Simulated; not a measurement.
# LiO: how the settings move a single-point run

Question: which choices in the input matter for LiO?

Program: an electronic-structure code. Level of theory: reference: DFT, PBE, all-electron LAPW, scalar-relativistic. These are calculated values, not measurements.

## 1. The system as given

Symmetry: Pm-3m, No. 221, cubic system. The conventional cell has a = 2.538 Å, b = 2.538 Å, c = 2.538 Å, α = 90.00°, β = 90.00°, γ = 90.00°. Li (site symmetry m-3m) has 8 O at 2.20 Å as nearest neighbours. O (site symmetry m-3m) has 8 Li at 2.20 Å as nearest neighbours.

Coordinates:

```
Li O
1.0
     2.53812    0.00000    0.00000
     0.00000    2.53812    0.00000
     0.00000    0.00000    2.53812
Li O
1 1
Direct
  0.50000 0.50000 0.50000
  0.00000 0.00000 0.00000
```

## 2. Reference

input.yaml reads:

```yaml
crystal:
  lattice:
    - [2.538121, 0.0, 0.0]
    - [0.0, 2.538121, 0.0]
    - [0.0, 0.0, 2.538121]
  atoms:
    - { symbol: Li, position: [0.5, 0.5, 0.5] }
    - { symbol: O, position: [0.0, 0.0, 0.0], spin: 0.9 }
magnetization:
  spin_polarized: true
  initial_magnetization: 0.9
  spin_locking: { lock_magnetization: hard }
kpoints:
  mp_grid: { grid: [11, 11, 11] }
scf:
  occupations: { method: fermi_dirac, width: 0.05 }
  lower_state_search: "off"
hamiltonian:
  xc: pbe
  pseudopotentials: { kind: all_electron, lapw: { basis_error: 0.001 } }
output:
  forces: true
  stress: true
  eigenvalues: false
```

Command:

```console
dft run input.yaml --threads 1 --pin off --max-ram 3072MiB --backend cpu --events-out ev --progress --plain --runs-dir out
```

From the output:

```text
[...]
Basis set: ecut = 237.93809951768566 eV, 147 PW (Γ), exchange–correlation at level 2
[...]
Magnetic group: BNS 221.92 (UNI 1594), of the structure as read, at distance tolerance 2.5e-5 Å
k-points: 56 of 1331
[...]
SCF iter   1: F=—  HF=-2252.783288 eV  |F-HF|=—  |Δ(HF+E_count)|=         —  Δρ=1.88e-2 (↑1.88e-2 ↓1.22e-2)  dr2=1.74e-1  dr2_m=2.05e-3  M=0.900 μB ∫|m|=0.909 μB  β_m=0.30  ethr=1.94e-3  ⟨swp⟩=2.3  Hψ=7292  notcnv=0
preconditioner: auto → none  [metal: Δε(μ)=0.033 eV  Ē_g=21.444 eV  σ=0.050 eV  W_gap=0.16  n_scr=0 (ndim 8)  ℏωp=24.3 eV  f_vac=0.000  D(μ)=0.89/eV (n_scr^D=6)]
SCF iter   2: F=—  HF=-2252.591793 eV  |F-HF|=—  |Δ(HF+E_count)|=   1.91e-1  Δρ=1.03e-2 (↑1.03e-2 ↓5.47e-3)  dr2=4.54e-2  dr2_m=1.16e-3  M=0.900 μB ∫|m|=0.913 μB  β_m=0.39  ethr=1.94e-3  ⟨swp⟩=2.1  Hψ=3032  notcnv=0  defer=1
[...]
SCF iter   6: F=-2252.584508 eV  HF=-2252.584508 eV  |F-HF|=2.04e-8  |Δ(HF+E_count)|=   1.63e-6  Δρ=4.77e-6 (↑3.48e-6 ↓4.77e-6)  dr2=8.31e-9  dr2_m=3.65e-10  M=0.900 μB ∫|m|=0.933 μB  β_m=0.90  ethr=5.23e-8  ⟨swp⟩=2.0  Hψ=2532  notcnv=0
SCF iter   7: F=-2252.584508 eV  HF=-2252.584508 eV  |F-HF|=9.83e-10  |Δ(HF+E_count)|=   2.85e-8  Δρ=9.33e-7 (↑6.47e-7 ↓9.33e-7)  dr2=2.55e-10  dr2_m=1.93e-11  M=0.900 μB ∫|m|=0.933 μB  ethr=9.23e-11  ⟨swp⟩=3.0  Hψ=2847  notcnv=0
[...]
SCF converged after 7 iterations
[...]
Magnetization: 0.9000 μB (4.9500 up, 4.0500 down)
[...]
Free energy (F): -2252.584508 eV
[...]
E sigma→0 (E₀):  -2252.581071 eV
[...]
Fermi energy:    3.526997 (↑ 3.386743, ↓ 3.667250) eV
[...]
  P = ⅓ Tr σ = -1.6187 GPa (-16.187 kbar)
[...]
```

Wall time 6.5 s (1 thread of Arm Neoverse V1, shared host); peak memory 0.27 GiB.

## 3. Changing settings: scf.algorithm direct_min

Edit input.yaml of step 2 so:

```diff
@@ -17,2 +17,3 @@
   lower_state_search: "off"
+  algorithm: direct_min
 hamiltonian:
```

Command:

```console
dft run input.yaml --threads 1 --pin off --max-ram 3072MiB --backend cpu --events-out ev --progress --plain --runs-dir out
```

Output:

```text
settings of this run that can trade accuracy for cost: output.eigenvalues: false. Do not mix this run's numbers with those of runs without the same settings; the input reference describes each key
LAPW: plane waves up to 7.903 Å⁻¹, error target 1.0e-3 eV per atom; small_component_spin mean_spin; Li in spheres of 0.961 Å, 3 of its electrons in bands, Dirac shells []; O in spheres of 1.237 Å, 6 of its electrons in bands, Dirac shells []
Engine: dft
Pseudopotentials: kind: all_electron
Pseudopotential: Li, LAPW, valence charge 3, Koelling and Harmon's equation, gaussian nucleus
Pseudopotential: O, LAPW, valence charge 6, Koelling and Harmon's equation, gaussian nucleus
Functional definition: PBE
  parameter kappa = 0.804
  parameter beta = 0.06672455060314922
  exchange = pbe_x(kappa = kappa, mu = beta*pi^2/3)
  correlation = pbe_c(beta = beta)
Crystal: 2 atoms, lattice volume = 16.351 Å³
Basis set: ecut = 237.93809951768566 eV, 147 PW (Γ), exchange–correlation at level 2
Bands: 9, of which v1, the nominal top of the filled ones, is band 5 counted from 1 (4 counted from 0)
Symmetry: 48 space group operations
Space group: Pm-3m (ITA 221), of the structure as read, at distance tolerance 2.5e-5 Å
Magnetic group: BNS 221.92 (UNI 1594), of the structure as read, at distance tolerance 2.5e-5 Å
k-points: 56 of 1331
Non-local potential: Li, projectors of the file, none
Non-local potential: O, projectors of the file, none
Initial density: superposition of atomic densities (chi_scale 0.1, normalization cell, long waves kept (reshape's long-wave potential 0.00 eV rms))
Starting moments: Σ|m| = 0.9 μB on 1 of 2 sites
Initial wavefunctions: plane waves of lowest kinetic energy (no species holds an atomic orbital)
Functional: x = pbe(κ = 0.804, μ = 0.2195149727645171), c = pbe(β = 0.06672455060314922)
iter 1 solved again at ethr=1.94e-3 eV; its pass at ethr=1.00e-1 eV (dr2=1.75e-1 eV) is discarded
SCF iter   1: F=—  HF=-2252.783288 eV  |F-HF|=—  |Δ(HF+E_count)|=         —  Δρ=1.88e-2 (↑1.88e-2 ↓1.22e-2)  dr2=1.74e-1  dr2_m=2.05e-3  M=0.900 μB ∫|m|=0.909 μB  ethr=1.94e-3  ⟨swp⟩=2.3  Hψ=7292  notcnv=0
preconditioner: auto → none  [metal: Δε(μ)=0.033 eV  Ē_g=21.444 eV  σ=0.050 eV  W_gap=0.16  n_scr=0 (ndim 8)  ℏωp=24.3 eV  f_vac=0.000  D(μ)=0.89/eV (n_scr^D=6)]
iter 2 solved again at ethr=1.09e-5 eV; its pass at ethr=1.94e-3 eV (dr2=9.77e-4 eV) is discarded
SCF iter   2: F=—  HF=-2252.585947 eV  |F-HF|=—  |Δ(HF+E_count)|=   1.97e-1  Δρ=1.49e-3 (↑1.49e-3 ↓9.75e-4)  dr2=9.76e-4  dr2_m=3.34e-5  M=0.900 μB ∫|m|=0.929 μB  ethr=1.09e-5  ⟨swp⟩=2.3  Hψ=5579  notcnv=0
SCF iter   3: F=—  HF=-2252.584502 eV  |F-HF|=—  |Δ(HF+E_count)|=         —  Δρ=1.36e-4 (↑1.36e-4 ↓6.24e-5)  dr2=1.74e-6  dr2_m=8.72e-7  M=0.900 μB ∫|m|=0.932 μB  ethr=1.08e-5  ⟨swp⟩=2.4  Hψ=2997  notcnv=0
the basis was enlarged: its passes take 89.6 KiB over the memory plan, 2 of 2 planned eigensolver slots
SCF iter   4: F=—  HF=-2252.584508 eV  |F-HF|=—  |Δ(HF+E_count)|=   6.67e-6  Δρ=6.62e-6 (↑6.62e-6 ↓4.31e-6)  dr2=2.65e-9  dr2_m=3.76e-9  M=0.900 μB ∫|m|=0.933 μB  ethr=1.93e-8  ⟨swp⟩=3.1  Hψ=2963  notcnv=0
SCF iter   5: F=-2252.584508 eV  HF=-2252.584508 eV  |F-HF|=2.12e-9  |Δ(HF+E_count)|=   2.01e-8  Δρ=4.63e-7 (↑3.05e-7 ↓4.63e-7)  dr2=9.97e-12  dr2_m=1.94e-11  M=0.900 μB ∫|m|=0.933 μB  ethr=2.94e-11  ⟨swp⟩=3.0  Hψ=3021  notcnv=0
SCF 1 converged in 5 iterations: F = -2252.584508 eV  dr2 = 9.97e-12
this state was not tested for a lower state beside it, because a direct minimisation reached the state, and no test of it is asked (direct_minimisation; see scf.lower_state_search)
SCF converged after 5 iterations
Magnetization: 0.9000 μB (4.9500 up, 4.0500 down)
Absolute magnetization: 0.9328 μB (∫|ρ↑−ρ↓|)
Spin contamination: 0.0044 ħ² per cell (⟨S²⟩ above its minimum at these occupations)
Per-site moments (μB) at R_I (Å): [(-0.0060927704448110465, 0.9607378501840045), (0.9136862586105945, 1.2373393809408546)]
Free energy (F): -2252.584508 eV
Harris-Foulkes:  -2252.584508 eV  (|F-HF|=2.12e-9)
Internal energy: -2252.577634 eV  (E = F + TS)
E sigma→0 (E₀):  -2252.581071 eV
Entropy (-TS):   -0.006874 eV (-3.437 meV/atom)
Fermi energy:    3.526927 (↑ 3.386675, ↓ 3.667180) eV
--- Per-component energies (eV) ---
  E_band       = -98.004522
  E_kinetic    = 2247.188765
  E_xc         = -282.905274
  E_electrostatic = -4216.861125  (all electrons and nuclei)
  E_smearing   = -0.006874  (= −TS)
  E_closure    = 0.000000  (closes the sum)
  E_atoms      = -2243.688132  (free atoms, spherical and without spin; not in F)
  Σ components = -2252.584508   (vs F -2252.584508, Δ=0.00e0)
  Basis errors (estimates in eV, not in F): energy 2.3e-4 per atom: plane waves 1.9e-4 (1.3e-4 summed), levels above the bands 2.6e-167, relativity 3.1e-9, radial functions 4.3e-5, core shells 2.9e-8; eigenvalues (radial functions only) 5.9e-5; not estimated: angular momenta, meshes, grids; target (lapw.basis_error) 1.0e-3; muffin-tin radii Li 0.961 Å, O 1.237 Å
--- Forces (eV/Å), atoms counted from 1 ---
  atom   1  Li    -0.00000000    -0.00000000     0.00000000
  atom   2  O     -0.00000000     0.00000000    -0.00000000
  max |Σ_I F_I| component: 8.22e-32 eV/Å
--- Stress (GPa, compression-positive) ---
       -1.618830       0.000000      -0.000000
        0.000000      -1.618830       0.000000
       -0.000000       0.000000      -1.618830
  P = ⅓ Tr σ = -1.6188 GPa (-16.188 kbar)
settings of this run that can trade accuracy for cost: output.eigenvalues: false. Do not mix this run's numbers with those of runs without the same settings; the input reference describes each key
```

Run time: 9.9 s. Hardware: 1 thread of Arm Neoverse V1, shared host; peak memory 0.29 GiB.

Same state: the changed solver leaves the energy within 0.5 meV/atom. Cost: 5 SCF cycles against 7, 9.9 s against 6.5 s.

## 4. Comparison

| run | ending | energy change | pressure (GPa) | abs. moment (μB) | force (eV/Å) | cycles | time |
| --- | --- | --- | --- | --- | --- | --- | --- |
| reference | converged | 0 | -1.6 | 0.93 | 0.00 | 7 | 6.5 s |
| 1: scf.algorithm direct_min | converged | 0.0 meV/atom | -1.6 | 0.93 | 0.00 | 5 | 9.9 s |

Residual by cycle in the longest SCF loop of each run; runs are numbered as in the table. The quantity is the density residual dr2, in eV.

| cycle | reference | run 1 |
| --- | --- | --- |
| 1 | 0.174 | 0.174 |
| 2 | 0.0454 | 9.8e-4 |
| 3 | 0.00532 | 1.7e-6 |
| 4 | 1.1e-5 | 2.7e-9 |
| 5 | 4.7e-6 | 1.0e-11 |
| 6 | 8.3e-9 | - |
| 7 | 2.5e-10 | - |

What this shows: The changed solver doesn't alter the result here (within 0.5 meV/atom). Cost: 5 SCF cycles against 7, 9.9 s against 6.5 s.
